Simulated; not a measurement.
Run record: elastic constants by finite strains of RbLaS2 (R-3m)

Computed with PBEsol, all-electron LAPW, scalar-relativistic; not a measurement.

The cell comes from a PAW relaxation under the same functional.

Command:

```sh
dft run input.yaml --threads 2 --pin off --max-ram 5120MiB --backend cpu --events-out ev --progress --plain --runs-dir out
```

input.yaml:

```yaml
crystal:
  lattice:
    - [2.13373023396, 1.23190972496, 7.54164604643]
    - [-2.13373023396, 1.23190972496, 7.54164604643]
    - [0.0, -2.46381944991, 7.54164604643]
  atoms:
    - { symbol: Rb, position: [0.0, 0.0, 0.0] }
    - { symbol: La, position: [0.5, 0.5, 0.5] }
    - { symbol: S, position: [0.233034628919, 0.233034628919, 0.233034628919] }
    - { symbol: S, position: [0.766965371081, 0.766965371081, 0.766965371081] }
kpoints:
  mp_grid: { grid: [6, 6, 6] }
scf:
  occupations: { method: fixed }
hamiltonian:
  xc: pbesol
  pseudopotentials: { kind: all_electron, lapw: { basis_error: 0.001 } }
elastic:
  mode: relaxed_ion
  stencil: two_point
  amplitude: 0.005
```

Output (shortened where marked):

```
Warning: RAYON_NUM_THREADS=2 ignored (pool sized by the plan → 2); use --threads N
LAPW: plane waves up to 6.917 Å⁻¹, error target 1.0e-3 eV per atom; small_component_spin mean_spin; S in spheres of 1.291 Å, 14 of its electrons in bands, Dirac shells []; Rb in spheres of 1.507 Å, 27 of its electrons in bands, ...
Engine: dft, aarch64-unknown-linux-gnu
Pseudopotentials: kind: all_electron
Pseudopotential: Rb, LAPW, valence charge 27, lapw/all_electron/scalar/gaussian/Rb, Koelling and Harmon's equation, gaussian nucleus
Pseudopotential: La, LAPW, valence charge 29, lapw/all_electron/scalar/gaussian/La, Koelling and Harmon's equation, gaussian nucleus
Pseudopotential: S, LAPW, valence charge 14, lapw/all_electron/scalar/gaussian/S, Koelling and Harmon's equation, gaussian nucleus
Functional definition: PBEsol
  exchange = pbesol_x
  correlation = pbesol_c
davidson cushion auto → on  (no smearing: the cushion is to keep the highest requested band from converging to the state above it; pin scf.eigensolver.cushion to override)
Crystal: 4 atoms, lattice volume = 118.942 Å³
Basis set: ecut = 182.26496834861373 eV, 665 PW (Γ), FFT grids on a1−a3, a2−a3, a3, exchange–correlation at level 2
Bands: 51, of which v1, the nominal top of the filled ones, is band 42 counted from 1 (41 counted from 0)
Symmetry: 12 space group operations
Space group: R-3m (ITA 166), of the structure as read, at distance tolerance 4.9e-5 Å
k-points: 32 of 216
Non-local potential: Rb, projectors of the file, none
Non-local potential: La, projectors of the file, none
Non-local potential: S, projectors of the file, none
Initial density: superposition of atomic densities (chi_scale 0.1, normalization cell, long waves kept (reshape's long-wave potential 0.22 eV rms))
Initial wavefunctions: plane waves of lowest kinetic energy (no species holds an atomic orbital)
Functional: x = pbesol(κ = 0.804, μ = 0.12345679012345678), c = pbesol(β = 0.046)
[... 171 lines left out ...]
  atoms:
    - { symbol: Rb, position: [-1.19801672584808e-21, -1.1980167258480797e-21, -1.1980167258467588e-21] }
    - { symbol: La, position: [0.5, 0.5, 0.5] }
    - { symbol: S, position: [0.23304988184171774, 0.23304988184171774, 0.2330498818417177] }
    - { symbol: S, position: [0.7669501181582823, 0.7669501181582823, 0.7669501181582822] }
  C = ∂σ_k/∂η_j (tension-positive GPa; Voigt order 11 22 33 23 13 12):
        80.067     25.215     24.088      7.525      0.000      0.000
        25.215     80.067     24.088     -7.525      0.000      0.000
        24.080     24.080     60.979     -0.000      0.000      0.000
         7.528     -7.528     -0.000     21.902      0.000      0.000
        -0.000      0.000     -0.000      0.000     21.902      7.528
         0.000     -0.000     -0.000      0.000      7.525     27.426
  reference stress σ⁰ (GPa):     -0.012     -0.012     -0.003      0.000      0.000      0.000
  no Pulay correction (none for the plane-wave cutoff is built on LAPW): the batch's stresses and constants are at fixed plane waves
  C* (energy form; C + prestress term) asymmetry max|C*_kj − C*_jk| = 3.339e-3 GPa — a small one proves nothing (zero by symmetry where the batch's group is 432, −43m or m−3m); a large one is finite-difference/SCF noise where ...
  moduli (Voigt/Reuss/Hill, GPa): K = 40.88/40.18/40.53   G = 24.09/21.93/23.01   E = 58.05   ν = 0.261
  mechanically stable: yes (min eigenvalue of sym C = 16.65 GPa)
  where every solve meets its electron count the energy-path curvature estimates C_jj along a normal strain and C_jj − ¼(σ⁰_aa + σ⁰_bb) along a shear (ab), closely only under elastic.basis: deformed
  strain η (Voigt 11):  stress-route row diagonal C_11 = 80.07 GPa, energy-path curvature d²(F+E_count)/dδ²/Ω₀ = 80.07 GPa
         δ    σ_11 (GPa)             F (eV)   n_scf  n_hpsi   n_pw
    -5.000e-3      -0.4164     -333790.3359903       7   85697    688   relax 5 steps, max|allowed force component| 5.18e-7 eV/Å
     5.000e-3       0.3843     -333790.3360880       7   85709    688   relax 3 steps, max|allowed force component| 3.22e-6 eV/Å
  strain η (Voigt 33):  stress-route row diagonal C_33 = 60.98 GPa, energy-path curvature d²(F+E_count)/dδ²/Ω₀ = 60.98 GPa
         δ    σ_33 (GPa)             F (eV)   n_scf  n_hpsi   n_pw
    -5.000e-3      -0.3110     -333790.3362000       8   45502    688   relax 3 steps, max|allowed force component| 2.06e-7 eV/Å
     5.000e-3       0.2988     -333790.3362324       7   40315    688   relax 3 steps, max|allowed force component| 1.15e-7 eV/Å
  strain η (Voigt 23):  stress-route row diagonal C_44 = 21.90 GPa, energy-path curvature d²(F+E_count)/dδ²/Ω₀ = 21.91 GPa
         δ    σ_23 (GPa)             F (eV)   n_scf  n_hpsi   n_pw
    -5.000e-3      -0.1083     -333790.3365804       8   96714    688   relax 3 steps, max|allowed force component| 3.71e-5 eV/Å
     5.000e-3       0.1107     -333790.3365773       7   85692    688   relax 3 steps, max|allowed force component| 3.92e-6 eV/Å
```

The calculation finished and met its thresholds.

**Elastic constants**

Elastic constants of a crystal by Kohn-Sham DFT: slopes of the stress over finite engineering strains of the given cell, Voigt indices, Cartesian axes as in the input.

```json
{"Pressure at rest": "0.009 GPa", "Least elastic eigenvalue": "16.65 GPa", "Elastically stable": "yes"}
```

```csv
index,elastic (GPa)
11,80.07
12,25.21
13,24.08
14,7.53
33,60.98
44,21.9
```

Elastic moduli:

Hill averages of a grain aggregate, Debye temperature from the mean sound speed over directions.

- Bulk modulus: 40.53 GPa
- Shear modulus: 23.01 GPa
- Young modulus: 58.05 GPa
- Poisson ratio: 0.2613
- Bulk over shear modulus: 1.761
- Elastic anisotropy index: 0.5101
- Least young modulus: 43.71 GPa
- Largest young modulus: 77.14 GPa
- Longitudinal sound speed: 4205 m/s
- Transverse sound speed: 2390 m/s
- Elastic debye temperature: 252.9 K
- Linear compressibility (x, y, z): 7.014, 7.014, 10.86 1/TPa

**Strained cells**

Stress of each strained cell less that at rest, tension positive.

| strain component | strain | stress xx (GPa) | stress yy (GPa) | stress zz (GPa) | stress yz (GPa) | stress xz (GPa) | stress xy (GPa) | relaxation steps |
| --- | --- | --- | --- | --- | --- | --- | --- | --- |
| xx | -0.005 | -0.4047 | -0.1275 | -0.1231 | -0.0394 | 0 | 0 | 5 |
| xx | 0.005 | 0.396 | 0.1247 | 0.1177 | 0.0359 | 0 | 0 | 3 |
| zz | -0.005 | -0.1235 | -0.1235 | -0.3075 | 0 | 0 | 0 | 3 |
| zz | 0.005 | 0.1174 | 0.1174 | 0.3022 | 0 | 0 | 0 | 3 |
| yz | -0.005 | -0.0383 | 0.0361 | -0.002 | -0.1083 | 0 | 0 | 3 |
| yz | 0.005 | 0.0369 | -0.0392 | -0.0021 | 0.1107 | 0 | 0 | 3 |

It took 9 min on 2 threads of Arm Neoverse V2, on a shared host, peak memory 0.72 GiB.
